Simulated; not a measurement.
# LiAg: convergence and cost

The task, for LiAg: see how the k-point mesh shifted by half a step moves the results.

Program: an electronic-structure code. Level of theory: DFT r2SCAN, scalar-relativistic, plane waves, PAW. These are calculated values, not measurements.

**1. Starting point**

The structure is cubic, space group Pm-3m (No. 221). Conventional cell: a = 3.168 Å, b = 3.168 Å, c = 3.168 Å, α = 90.00°, β = 90.00°, γ = 90.00°. Li (site symmetry m-3m) is surrounded by 8 Ag at 2.74 Å. Around Ag (site symmetry m-3m) lie 8 Li at 2.74 Å.

As a file:

```
Li Ag
1.0
     3.16800    0.00000    0.00000
     0.00000    3.16800    0.00000
     0.00000    0.00000    3.16800
Li Ag
1 1
Cartesian
  0.0000 0.0000 0.0000
  1.5840 1.5840 1.5840
```

The structure comes from the Crystallography Open Database; it is used as listed.

**2. The base input**

Input file input.yaml:

```yaml
crystal:
  lattice:
    - [3.168, 0.0, 0.0]
    - [0.0, 3.168, 0.0]
    - [0.0, 0.0, 3.168]
  atoms:
    - { symbol: Li, position: [0.0, 0.0, 0.0] }
    - { symbol: Ag, position: [0.5, 0.5, 0.5] }
basis:
  ecutwfc: 500
kpoints:
  mp_grid: { grid: [14, 14, 14] }
hamiltonian:
  xc: r2scan
scf:
  occupations: { method: gaussian, width: 0.1 }
output:
  forces: true
  stress: true
  eigenvalues: true
  populations: true
```

It was run beforehand and gave: -3904.6961 eV/atom at zero smearing, pressure -0.96 GPa, largest force 0.000 eV/Å, no gap on the mesh, in 6 SCF cycles and 6.9 s.

**3. K-point mesh shifted by half a step set to 8×8×8**

Changes to input.yaml since step 2:

```diff
@@ -11,3 +11,3 @@
 kpoints:
-  mp_grid: { grid: [14, 14, 14] }
+  mp_grid: { grid: [8, 8, 8], shift: [0.5, 0.5, 0.5] }
 hamiltonian:
@@ -20,2 +20 @@
   eigenvalues: true
-  populations: true
```

Log (excerpt; [...] marks lines left out):

```text
Warning: RAYON_NUM_THREADS=2 ignored (pool sized by the plan → 2); use --threads N
[...]
Pseudopotentials: kind: paw
Pseudopotential: Li, paw, valence charge 3, recommended cutoff 500 eV (meta_gga), Li.paw
Pseudopotential: Ag, paw, valence charge 19, recommended cutoff 500 eV (meta_gga), Ag.paw
Functional definition: r2SCAN
[...]
Crystal: 2 atoms, lattice volume = 31.795 Å³
Basis set: ecut = 500 eV, 799 PW (Γ), exchange–correlation on 96×96×96 points (64 copies of the dense FFT grid, shifted against one another)
Bands: 15, of which v1, the nominal top of the filled ones, is band 11 counted from 1 (10 counted from 0)
Symmetry: 48 space group operations
Space group: Pm-3m (ITA 221), of the structure as read, at distance tolerance 3.2e-5 Å
k-points: 20 of 512
[...]
SCF iter   1: F=—  HF=-7809.356202 eV  |F-HF|=—  |Δ(HF+E_count)|=         —  Δρ=7.70e-3  dr2=2.02e-2  dr2_τ=1.64e-3  ethr=1.77e-3  ⟨swp⟩=5.2  Hψ=1371  notcnv=0
[...]
SCF iter   6: F=-7809.371140 eV  HF=-7809.371140 eV  |F-HF|=2.28e-8  |Δ(HF+E_count)|=   6.21e-7  Δρ=8.92e-6  dr2=6.71e-9  dr2_τ=4.93e-9  ethr=4.55e-10  ⟨swp⟩=3.8  Hψ=1308  notcnv=0
[...]
SCF converged after 6 iterations
Free energy (F): -7809.371140 eV
[...]
E sigma→0 (E₀):  -7809.368270 eV
Entropy (-TS):   -0.005739 eV (-2.870 meV/atom)
Fermi energy:    10.219715 eV
[...]
--- Forces (eV/Å), atoms counted from 1 ---
  atom   1  Li    -0.00000000    -0.00000000     0.00000000
  atom   2  Ag     0.00000000    -0.00000000    -0.00000000
[...]
--- Stress (GPa, compression-positive) ---
       -0.755771       0.000000       0.000000
       -0.000000      -0.755771       0.000000
       -0.000000       0.000000      -0.755771
  P = ⅓ Tr σ = -0.7558 GPa (-7.558 kbar)
--- Band table (eV; the first three rows and the last of 20) ---
  k-point 0: bands = ["-84.5718", "-47.1591", "-47.1591", "-47.1591", "-37.2498", "3.9735", "4.6249", "4.6249", "5.9588", "5.9694", "5.9694", "17.0738", "17.0738", "17.6244", "22.9062"]
[...]
```

Wall time 1.9 s (2 threads of an Arm CPU, shared host); peak memory 0.4 GiB.

Read-out: -3904.6841 eV/atom at zero smearing, pressure -0.76 GPa and no gap on the mesh.

**4. K-point mesh shifted by half a step: 10×10×10**

Changes to input.yaml since step 3:

```diff
@@ -11,3 +11,3 @@
 kpoints:
-  mp_grid: { grid: [8, 8, 8], shift: [0.5, 0.5, 0.5] }
+  mp_grid: { grid: [10, 10, 10], shift: [0.5, 0.5, 0.5] }
 hamiltonian:
```

Log (excerpt; [...] marks lines left out):

```text
Warning: RAYON_NUM_THREADS=2 ignored (pool sized by the plan → 2); use --threads N
[...]
[... 4 set-up lines as earlier in the session ...]
[...]
Crystal: 2 atoms, lattice volume = 31.795 Å³
Basis set: ecut = 500 eV, 799 PW (Γ), exchange–correlation on 96×96×96 points (64 copies of the dense FFT grid, shifted against one another)
Bands: 15, of which v1, the nominal top of the filled ones, is band 11 counted from 1 (10 counted from 0)
[... 2 set-up lines as earlier in the session ...]
k-points: 35 of 1000
[...]
SCF iter   1: F=—  HF=-7809.375914 eV  |F-HF|=—  |Δ(HF+E_count)|=         —  Δρ=7.75e-3  dr2=2.09e-2  dr2_τ=1.66e-3  ethr=1.77e-3  ⟨swp⟩=5.0  Hψ=2404  notcnv=0
[...]
SCF iter   6: F=-7809.390920 eV  HF=-7809.390920 eV  |F-HF|=2.46e-8  |Δ(HF+E_count)|=   5.88e-7  Δρ=8.95e-6  dr2=7.24e-9  dr2_τ=4.98e-9  ethr=4.55e-10  ⟨swp⟩=3.7  Hψ=2241  notcnv=0
[...]
SCF converged after 6 iterations
Free energy (F): -7809.390920 eV
[...]
E sigma→0 (E₀):  -7809.389162 eV
Entropy (-TS):   -0.003515 eV (-1.758 meV/atom)
Fermi energy:    10.176398 eV
[...]
--- Forces (eV/Å), atoms counted from 1 ---
  atom   1  Li    -0.00000000     0.00000000    -0.00000000
  atom   2  Ag     0.00000000     0.00000000    -0.00000000
[...]
--- Stress (GPa, compression-positive) ---
       -0.812035       0.000000       0.000000
        0.000000      -0.812035       0.000000
       -0.000000       0.000000      -0.812035
  P = ⅓ Tr σ = -0.8120 GPa (-8.120 kbar)
--- Band table (eV; the first three rows and the last of 35) ---
  k-point 0: bands = ["-84.5673", "-47.1543", "-47.1542", "-47.1542", "-37.2576", "3.9125", "4.6098", "4.6098", "5.9799", "5.9874", "5.9874", "17.2324", "17.2324", "17.6021", "22.6665"]
[...]
```

Run time: 2.5 s. Hardware: 2 threads of an Arm CPU, shared host; peak memory 0.41 GiB.

Read-out: -3904.6946 eV/atom at zero smearing, pressure -0.81 GPa and no gap on the mesh.

**5. K-point mesh shifted by half a step: 12×12×12**

Changes to input.yaml since step 4:

```diff
@@ -11,3 +11,3 @@
 kpoints:
-  mp_grid: { grid: [10, 10, 10], shift: [0.5, 0.5, 0.5] }
+  mp_grid: { grid: [12, 12, 12], shift: [0.5, 0.5, 0.5] }
 hamiltonian:
```

Log (excerpt; [...] marks lines left out):

```text
Warning: RAYON_NUM_THREADS=2 ignored (pool sized by the plan → 2); use --threads N
[...]
[... 4 set-up lines as earlier in the session ...]
[...]
Crystal: 2 atoms, lattice volume = 31.795 Å³
Basis set: ecut = 500 eV, 799 PW (Γ), exchange–correlation on 96×96×96 points (64 copies of the dense FFT grid, shifted against one another)
Bands: 15, of which v1, the nominal top of the filled ones, is band 11 counted from 1 (10 counted from 0)
[... 2 set-up lines as earlier in the session ...]
k-points: 56 of 1728
[...]
SCF iter   1: F=—  HF=-7809.385260 eV  |F-HF|=—  |Δ(HF+E_count)|=         —  Δρ=7.70e-3  dr2=2.03e-2  dr2_τ=1.64e-3  ethr=1.77e-3  ⟨swp⟩=5.0  Hψ=3831  notcnv=0
[...]
SCF iter   6: F=-7809.400177 eV  HF=-7809.400177 eV  |F-HF|=2.33e-8  |Δ(HF+E_count)|=   6.37e-7  Δρ=9.03e-6  dr2=7.18e-9  dr2_τ=5.12e-9  ethr=4.55e-10  ⟨swp⟩=3.7  Hψ=3573  notcnv=0
[...]
SCF converged after 6 iterations
Free energy (F): -7809.400177 eV
[...]
E sigma→0 (E₀):  -7809.398822 eV
Entropy (-TS):   -0.002711 eV (-1.355 meV/atom)
Fermi energy:    10.180029 eV
[...]
--- Forces (eV/Å), atoms counted from 1 ---
  atom   1  Li    -0.00000000     0.00000000    -0.00000000
  atom   2  Ag    -0.00000000    -0.00000000     0.00000000
[...]
--- Stress (GPa, compression-positive) ---
       -0.904218       0.000000       0.000000
        0.000000      -0.904218       0.000000
       -0.000000       0.000000      -0.904218
  P = ⅓ Tr σ = -0.9042 GPa (-9.042 kbar)
--- Band table (eV; the first three rows and the last of 56) ---
  k-point 0: bands = ["-84.5706", "-47.1573", "-47.1572", "-47.1572", "-37.2552", "3.8774", "4.5971", "4.5971", "5.9870", "5.9925", "5.9925", "17.3260", "17.3260", "17.5903", "22.5265"]
[...]
```

Run time: 3.3 s. Hardware: 2 threads of an Arm CPU, shared host; peak memory 0.43 GiB.

This run gives -3904.6994 eV/atom at zero smearing, pressure -0.90 GPa and no gap on the mesh.

**6. What the k-point mesh shifted by half a step changes**

ΔE: energy per atom at zero smearing, less that of the base run (14×14×14 mesh through Γ, Gaussian smearing of 0.1 eV). Pressure is positive in compression.

```tsv
shifted mesh	ΔE (meV/atom)	pressure (GPa)	irreducible points	SCF cycles	CPU time
8×8×8	11.9	-0.76	20	6	3.2 s
10×10×10	1.47	-0.81	35	6	4.3 s
12×12×12	-3.36	-0.90	56	6	6 s
```

CPU times come from a shared host, so they are rough.

**7. What came out**

| quantity | value |
| --- | --- |
| largest energy shift, k-point mesh shifted by half a step | 11.9 meV/atom at 8×8×8 |

The densest shifted mesh lands 3.36 meV/atom from the base run.
